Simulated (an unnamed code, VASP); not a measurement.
# One calculation of HgSe, two programs

```
Hg Se
1.0
     0.00000    2.94283    2.94283
     2.94283    0.00000    2.94283
     2.94283    2.94283    0.00000
Hg Se
1 1
Direct
  0.00000 0.00000 0.00000
  0.50000 0.50000 0.50000
```

Change from the starting cell: functional pbe, volume scaled by 1.04.

Alike in both runs: task single point; functional PBE; k mesh 10 × 10 × 10; occupations fermi-dirac, width 0.03 eV; no spin polarisation.

|  | VASP | unnamed code |
| --- | --- | --- |
| version | VASP 6.6.1 | unnamed code |
| potentials or method | VASP PAW PBE potentials, release 64 (Hg, Se), cutoff 520 eV | all-electron LAPW, scalar-relativistic |

|  | VASP | unnamed code | unnamed code less VASP |
| --- | --- | --- | --- |
| pressure (GPa) | -2.2 | -2.5 | -0.22 |

The unnamed code ran all-electron here, so the differences hold the error of VASP's frozen core and of both bases.

The runs have no spin-orbit coupling, so splittings on Hg are missing.

How long it took:

- unnamed code: 19 s of wall time on 1 thread (processor not recorded), started by `dft run input.yaml --threads 1 --pin off --max-ram 2048MiB --backend cpu --events-out ev --progress --plain --runs-dir out`.

Each time is that of a single run on a shared host, so it is rough. A time includes anything else that the run computed. The unnamed code was a development build. These times show the scale of the cost.
